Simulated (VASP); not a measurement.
# CsBr (Fm-3m) in VASP: single point with PBEsol

Aim: the single point of CsBr with PBEsol.

Program: VASP 6.6.1. These are calculated values, not measurements. Logs are shortened: lines on timing, memory, paths and dates and some standing lists are left out, and cuts for length are marked.

### Step 1. The undisturbed crystal

The structure is cubic, space group Fm-3m (No. 225). Conventional cell: a = 7.322 Å, b = 7.322 Å, c = 7.322 Å, α = 90.00°, β = 90.00°, γ = 90.00°. Cs (site symmetry m-3m) is surrounded by 6 Br at 3.66 Å. Br (site symmetry m-3m) has 6 Cs at 3.66 Å as nearest neighbours.

The cell comes from a database or a generator and needn't be the stable form of this composition.

### Step 2. Single point, PBEsol (volume scaled by 0.9405)

Contents of INCAR:

```
  ALGO = Fast
  EDIFF = 1E-7
  ENCUT = 520
  GGA = PS
  ISIF = 2
  ISMEAR = -1
  LASPH = T
  LCHARG = F
  LREAL = F
  LWAVE = F
  NBANDS = 15
  NELM = 80
  PREC = Accurate
  SIGMA = 0.02
```

Contents of KPOINTS:

```
k-points
0
Gamma
  6 6 6
```

Contents of POSCAR:

```
CsBr
1.0
    0.0000000000      3.5869348435      3.5869348435
    3.5869348435      0.0000000000      3.5869348435
    3.5869348435      3.5869348435      0.0000000000
Cs Br
1 1
Direct
    0.0000000000      0.0000000000      0.0000000000
    0.5000000000      0.5000000000      0.5000000000
```

Potentials or basis: VASP PAW PBE potentials, release 64 (Cs_sv, Br).

Command:

```bash
cat potpaw_PBE.64/Cs_sv/POTCAR potpaw_PBE.64/Br/POTCAR > POTCAR
mpirun -np 1 vasp_std > vasp.out
```

OUTCAR:

```text
EDIFF = 1E-7
   ENCUT = 520
   GGA = PS
   ISIF = 2
   ISMEAR = -1
   LASPH = T
   LREAL = F
   NELM = 80
   PREC = Accurate

 ion  position               nearest neighbor table
   1  0.000  0.000  0.000-
   2  0.500  0.500  0.500-

  LATTYP: Found a face centered cubic cell.
 ALAT       =     7.1738696870

  Lattice vectors:

 A1 = (   0.0000000000,   3.5869348435,   3.5869348435)
 A2 = (   3.5869348435,   0.0000000000,   3.5869348435)
 A3 = (   3.5869348435,   3.5869348435,   0.0000000000)

Analysis of symmetry for initial positions (statically):
=====================================================================
 Subroutine PRICEL returns:
 Original cell was already a primitive cell.

 Routine SETGRP: Setting up the symmetry group for a
 face centered cubic supercell.

 Subroutine GETGRP returns: Found 48 space group operations
 (whereof 48 operations were pure point group operations)
 out of a pool of 48 trial point group operations.

The static configuration has the point symmetry O_h .

Analysis of symmetry for dynamics (positions and initial velocities):
=====================================================================
 Subroutine PRICEL returns:
 Original cell was already a primitive cell.

 Routine SETGRP: Setting up the symmetry group for a
 face centered cubic supercell.

 Subroutine GETGRP returns: Found 48 space group operations
 (whereof 48 operations were pure point group operations)
 out of a pool of 48 trial point group operations.

The dynamic configuration has the point symmetry O_h .

 Subroutine INISYM returns: Found 48 space group operations
 (whereof 48 operations are pure point group operations),
 and found     1 'primitive' translations

----------------------------------------------------------------------------------------

                                     Primitive cell

  volume of cell :      92.2997

  direct lattice vectors                    reciprocal lattice vectors
     0.000000000  3.586934843  3.586934843    -0.139394782  0.139394782  0.139394782
     3.586934843  0.000000000  3.586934843     0.139394782 -0.139394782  0.139394782
     3.586934843  3.586934843  0.000000000     0.139394782  0.139394782 -0.139394782

  length of vectors
     5.072691903  5.072691903  5.072691903     0.241438844  0.241438844  0.241438844

  position of ions in fractional coordinates (direct lattice)
     0.000000000  0.000000000  0.000000000
     0.500000000  0.500000000  0.500000000

  ion indices of the primitive-cell ions
   primitive index   ion index
                 1           1
                 2           2

----------------------------------------------------------------------------------------

 KPOINTS: k-points

Automatic generation of k-mesh.
 Grid dimensions read from file:
 generate k-points for:    6    6    6

 Generating k-lattice:

  Cartesian coordinates                     Fractional coordinates (reciprocal lattice)
    -0.023232464  0.023232464  0.023232464     0.166666667  0.000000000  0.000000000
     0.023232464 -0.023232464  0.023232464     0.000000000  0.166666667  0.000000000
     0.023232464  0.023232464 -0.023232464     0.000000000  0.000000000  0.166666667

  Length of vectors
     0.040239807  0.040239807  0.040239807

  Shift w.r.t. Gamma in fractional coordinates (k-lattice)
     0.000000000  0.000000000  0.000000000

 Subroutine IBZKPT returns following result:
 ===========================================

 Found     16 irreducible k-points:

 Following reciprocal coordinates:
            Coordinates               Weight
  0.000000  0.000000  0.000000      1.000000
  0.166667  0.000000  0.000000      8.000000
  0.333333  0.000000  0.000000      8.000000
  0.500000  0.000000  0.000000      4.000000
  0.166667  0.166667  0.000000      6.000000
  0.333333  0.166667  0.000000     24.000000
[... 8 lines left out ...]
 -0.333333  0.333333  0.166667     24.000000
 -0.333333  0.500000  0.166667     12.000000
   k-points           NKPTS =     16   k-points in BZ     NKDIM =     16   number of bands    NBANDS=     15
   number of dos      NEDOS =    301   number of ions     NIONS =      2
   total plane-waves  NPLWV =  64000
   dimension x,y,z NGX =    40 NGY =   40 NGZ =   40
   dimension x,y,z NGXF=    80 NGYF=   80 NGZF=   80
   ions per type =               1   1
   NGX,Y,Z   is equivalent  to a cutoff of  13.11, 13.11, 13.11 a.u.
   NGXF,Y,Z  is equivalent  to a cutoff of  26.22, 26.22, 26.22 a.u.
 SYSTEM =  unknown system
   PREC   = accura    normal or accurate (medium, high low for compatibility)
   ISTART =      0    job   : 0-new  1-cont  2-samecut
   ICHARG =      2    charge: 1-file 2-atom 10-const
   ISPIN  =      1    spin polarized calculation?
   LNONCOLLINEAR =      F non collinear calculations
   LSORBIT =      F    spin-orbit coupling
   LASPH  =      T    aspherical Exc in radial PAW
   ENCUT  =  520.0 eV  38.22 Ry    6.18 a.u.   9.43  9.43  9.43*2*pi/ulx,y,z
   NELM   =     80;   NELMIN=  2; NELMDL= -5     # of ELM steps
   EDIFF  = 0.1E-06   stopping-criterion for ELM
   LREAL  =      F    real-space projection
   EDIFFG = 0.1E-05   stopping-criterion for IOM
   NSW    =      0    number of steps for IOM
   IBRION =     -1    ionic relax: 0-MD 1-quasi-New 2-CG
   NFREE  =      0    steps in history (QN), initial steepest desc. (CG)
   ISIF   =      2    stress and relaxation
   ISYM   =      2    0-nonsym 1-usesym 2-fastsym
   POTIM  = 0.5000    time-step for ionic-motion
   TEBEG  =    0.0;   TEEND  =   0.0 temperature during run
   PSTRESS=    0.0 pullay stress
   NELECT =      16.0000    total number of electrons
   NUPDOWN=      -1.0000    fix difference up-down
   EMIN   =  10.00;   EMAX   =-10.00  energy-range for DOS
   EFERMI =   0.00;   METHOD = LEGACY
   ISMEAR =    -1;   SIGMA  =   0.02  broadening in eV -4-tet -1-fermi 0-gaus
   EFERMI_NEDOS =   21; number of points for ismear=-14 and -15
   IALGO  =     68    algorithm
   IMIX   =      4    mixing-type and parameters
     AMIX     =   0.40;   BMIX     =  1.00
     AMIX_MAG =   1.60;   BMIX_MAG =  1.00
  volume/ion in A,a.u.               =      46.15       311.43
  Fermi-wavevector in a.u.,A,eV,Ry     =   0.912812  1.724965 11.336724  0.833226
  Thomas-Fermi vector in A             =   2.037251
   LORBIT       =      0    0 simple, 1 ext, 2 COOP (PROOUT), +10 PAW based schemes
   GGA     = PS    functional components
   LHFCALC =     F    Hartree Fock is set to
   AEXX    =    0.0000 exact exchange contribution
   IVDW    =     0    specifies the selected vdW correction
   LEPSILON=     F    determine dielectric tensor
   LRPA    =     F    only Hartree local field effects (RPA)
 non-spin polarized calculation
 RMM-DIIS sequential band-by-band and
  energy-cutoff  :      520.00
  volume of cell :       92.30
 maximum number of plane-waves:      2511
 NGX is ok and might be reduce to    40
   NGX = 19   NGY = 19   NGZ = 19

 number of electron      16.0000003 magnetization

 Free energy of the ion-electron system (eV)
  ---------------------------------------------------
  ext. energy  EPLUGINS =         0.00000000
  ---------------------------------------------------
  free energy    TOTEN  =        -6.35771202 eV

  energy without entropy =       -6.35771202  energy(sigma->0) =       -6.35771202

 E-fermi :  -1.0383     XC(G=0):  -7.4118

 val. band max:       -1.4700263747   @ k =   0.0000   0.0000   0.0000
 cond. band min:       2.8727211588   @ k =   0.0000   0.0000   0.0000
 fundamental gap:      4.3427475335
 Fermi energy:        -1.0382530408

 k-point     1 :       0.0000    0.0000    0.0000
  band No.  band energies     occupation
      1     -20.7152      2.00000
      2     -13.5511      2.00000
      3      -7.4604      2.00000
      4      -7.4604      2.00000
      5      -7.4604      2.00000
      6      -1.4700      2.00000
      7      -1.4700      2.00000
      8      -1.4700      2.00000
      9       2.8727      0.00000
     10       4.9474      0.00000
     11       4.9474      0.00000
     12       4.9474      0.00000
     13       5.7530      0.00000
     14       5.7530      0.00000
     15       8.5019      0.00000

 k-point     2 :       0.1667    0.0000    0.0000
  band No.  band energies     occupation
      1     -20.7084      2.00000
      2     -13.5644      2.00000
      3      -7.4760      2.00000
      4      -7.4621      2.00000
      5      -7.4621      2.00000
      6      -1.7135      2.00000
      7      -1.5819      2.00000
      8      -1.5819      2.00000
      9       3.4873      0.00000
     10       4.8706      0.00000
     11       5.2530      0.00000
     12       5.2530      0.00000
     13       6.1870      0.00000
     14       6.1870      0.00000
     15       9.3905      0.00000

 k-point     3 :       0.3333    0.0000    0.0000
  band No.  band energies     occupation
      1     -20.6947      2.00000
      2     -13.5911      2.00000
      3      -7.5075      2.00000
      4      -7.4651      2.00000
      5      -7.4651      2.00000
      6      -2.1046      2.00000
      7      -1.7883      2.00000
      8      -1.7883      2.00000
      9       4.7959      0.00000
     10       5.0236      0.00000
     11       6.0910      0.00000
     12       6.0910      0.00000
     13       7.2791      0.00000
     14       7.2791      0.00000
     15       9.6093      0.00000

 k-point     4 :       0.5000    0.0000    0.0000
  band No.  band energies     occupation
      1     -20.6878      2.00000
      2     -13.6044      2.00000
      3      -7.5233      2.00000
      4      -7.4666      2.00000
      5      -7.4666      2.00000
      6      -2.2698      2.00000
      7      -1.8843      2.00000
      8      -1.8843      2.00000
      9       5.3219      0.00000
     10       5.4920      0.00000
     11       6.8238      0.00000
     12       6.8238      0.00000
     13       8.4549      0.00000
     14       8.4549      0.00000
     15       8.6244      0.00000
[... 163 lines left out ...]
 k-point    14 :       0.5000    0.3333    0.1667
  band No.  band energies     occupation
      1     -20.6868      2.00000
      2     -13.5769      2.00000
      3      -7.6228      2.00000
      4      -7.6081      2.00000
      5      -7.4881      2.00000
      6      -1.9696      2.00000
      7      -1.7746      2.00000
      8      -1.5333      2.00000
      9       4.3618      0.00000
     10       5.0761      0.00000
     11       6.4583      0.00000
     12       6.9687      0.00000
     13       7.3986      0.00000
     14       8.0356      0.00000
     15       8.4282      0.00000

 k-point    15 :      -0.3333    0.3333    0.1667
  band No.  band energies     occupation
      1     -20.6825      2.00000
      2     -13.5765      2.00000
      3      -7.6688      2.00000
      4      -7.6603      2.00000
      5      -7.4726      2.00000
      6      -1.9885      2.00000
      7      -1.6690      2.00000
      8      -1.6325      2.00000
      9       5.0061      0.00000
     10       5.0149      0.00000
     11       6.2857      0.00000
     12       7.0285      0.00000
     13       7.6550      0.00000
     14       8.3316      0.00000
     15       8.8767      0.00000

 k-point    16 :      -0.3333    0.5000    0.1667
  band No.  band energies     occupation
      1     -20.6809      2.00000
      2     -13.5625      2.00000
      3      -7.7754      2.00000
      4      -7.6644      2.00000
      5      -7.5051      2.00000
      6      -1.8320      2.00000
      7      -1.5592      2.00000
      8      -1.5251      2.00000
      9       4.1408      0.00000
     10       5.8014      0.00000
     11       5.8700      0.00000
     12       6.9851      0.00000
     13       7.6350      0.00000
     14       8.1886      0.00000
     15       9.1082      0.00000

------------------------ aborting loop because EDIFF is reached ----------------------------------------

  FORCE on cell =-STRESS in cart. coord.  units (eV):
  Direction    XX          YY          ZZ          XY          YZ          ZX
  --------------------------------------------------------------------------------------
  -------------------------------------------------------------------------------------
  Total        0.0883231      0.0883231      0.0883231      0.0000000      0.0000000     -0.0000000
  in kB        1.5331498      1.5331498      1.5331498      0.0000000      0.0000000     -0.0000000
  external PRESSURE =       1.5331498 kB  Pullay stress =       0.0000000 kB

 VOLUME and BASIS-vectors are now :
 -----------------------------------------------------------------------------
  energy-cutoff  :      520.00
  volume of cell :       92.30
      direct lattice vectors                 reciprocal lattice vectors
     0.000000000  3.586934843  3.586934843    -0.139394782  0.139394782  0.139394782
     3.586934843  0.000000000  3.586934843     0.139394782 -0.139394782  0.139394782
     3.586934843  3.586934843  0.000000000     0.139394782  0.139394782 -0.139394782

 POSITION                                       TOTAL-FORCE (eV/Angst)
 -----------------------------------------------------------------------------------
      0.00000      0.00000      0.00000         0.000000     -0.000000     -0.000000
      3.58693      3.58693      3.58693        -0.000000      0.000000      0.000000
 -----------------------------------------------------------------------------------
    total drift:                                0.000000     -0.000000      0.000000

  FREE ENERGIE OF THE ION-ELECTRON SYSTEM (eV)
  ---------------------------------------------------
  free  energy   TOTEN  =        -6.3577120163 eV

  energy  without entropy=       -6.3577120162  energy(sigma->0) =       -6.35771202
```

Wall time 23 s (1 thread of AMD EPYC 9R14 (Zen 4), shared host); peak memory 0.2 GiB.

Results:

- Free energy: -6.3577 eV
- Pressure: 0.2 GPa
- Band gap on the k mesh: 4.34 eV, direct

Levels at points of the mesh, in eV from the valence-band top:
| k point | band 5 | band 6 | band 7 | band 8 | band 9 | band 10 | band 11 | band 12 |
| --- | --- | --- | --- | --- | --- | --- | --- | --- |
| (0.00, 0.00, 0.00) | -5.99 | 0.00 | 0.00 | 0.00 | 4.34 | 6.42 | 6.42 | 6.42 |
| (0.50, 0.00, 0.00) | -6.00 | -0.80 | -0.41 | -0.41 | 6.79 | 6.96 | 8.29 | 8.29 |
| (0.50, 0.50, 0.00) | -6.14 | -0.09 | -0.01 | -0.01 | 4.94 | 6.77 | 8.20 | 8.76 |

Caveat: the PAW data sets were made with another functional, which shifts forces and pressure a little; spin-orbit coupling is left out, which moves the levels of the heavy elements.
